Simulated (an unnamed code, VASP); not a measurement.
This is a calculation of Mg3Sb for the unnamed code.

input.yaml

```yaml
crystal:
  lattice:
    - [0.0, 3.6263141342, 3.6263141342]
    - [3.6263141342, 0.0, 3.6263141342]
    - [3.6263141342, 3.6263141342, 0.0]
  atoms:
    - { symbol: Sb, position: [0.5, 0.5, 0.5] }
    - { symbol: Mg, position: [0.75, 0.75, 0.75] }
    - { symbol: Mg, position: [0.25, 0.25, 0.25] }
    - { symbol: Mg, position: [0.0, 0.0, 0.0] }
hamiltonian:
  xc: pbe
  pseudopotentials: { kind: paw }
kpoints:
  mp_grid: { grid: [6, 6, 6] }
scf:
  occupations: { method: fermi_dirac, width: 0.05 }
output:
  forces: true
  stress: true
  eigenvalues: true
```

Potentials or basis: unnamed-code PAW.

Launch:

```console
$ dft run input.yaml --threads 2 --pin off --max-ram 5120MiB --backend cpu --events-out ev --progress --plain --runs-dir out
```

Q: Translate it to VASP 6.6.1. Potentials there: VASP PAW PBE potentials, release 64 (Sb, Mg).

A: As run (the cutoff follows the program's own potentials):

File INCAR:

```
SYSTEM = Mg3Sb
  PREC = Accurate
  ENCUT = 520
  EDIFF = 1E-7
  ISMEAR = -1
  SIGMA = 0.05
  LREAL = .False.
  LASPH = .True.
  NELM = 60
  ALGO = Normal
  ISIF = 2
  LWAVE = .False.
  LCHARG = .False.
  GGA = PE
  NBANDS = 14
```

Contents of KPOINTS:

```
Automatic mesh
0
Gamma
  6 6 6
  0 0 0
```

POSCAR

```
Mg3Sb
1.0
    0.0000000000      3.6263141342      3.6263141342
    3.6263141342      0.0000000000      3.6263141342
    3.6263141342      3.6263141342      0.0000000000
Sb Mg
1 3
Direct
    0.5000000000      0.5000000000      0.5000000000
    0.7500000000      0.7500000000      0.7500000000
    0.2500000000      0.2500000000      0.2500000000
    0.0000000000      0.0000000000      0.0000000000
```

Potentials or basis: VASP PAW PBE potentials, release 64 (Sb, Mg).

Launch:

```console
$ cat potpaw_PBE.64/Sb/POTCAR potpaw_PBE.64/Mg/POTCAR > POTCAR
$ mpirun -np 1 vasp_std > vasp.out
```

Both were run:

|  | VASP | unnamed code | unnamed code less VASP |
| --- | --- | --- | --- |
| gap on the k mesh at the Fermi level (eV) | none | none | - |
| pressure (GPa) | 0.5 | 0.6 | +0.06 |

A gap of «none» marks a metal or a gap that the smearing closes. The two sets of potentials don't hold the same shells in valence.

The runs have no spin-orbit coupling, so splittings on Sb are missing.

Cost of the runs:

|  | unnamed code | VASP |
| --- | --- | --- |
| wall time | 1.2 s | not given |
| run on | 2 threads | 1 core |
| processor | Arm Neoverse V1 | Intel Xeon 6975P-C (Granite Rapids) |
| launch command | `dft run input.yaml --threads 2 --pin off --max-ram 5120MiB --backend cpu --events-out ev --progress --plain --runs-dir out` | `mpirun -np 1 vasp_std > vasp.out` |

Each time is that of a single run on a shared host, so it is rough. A run may also have computed things that aren't shown. The unnamed code was a development build. These times show the scale of the cost.
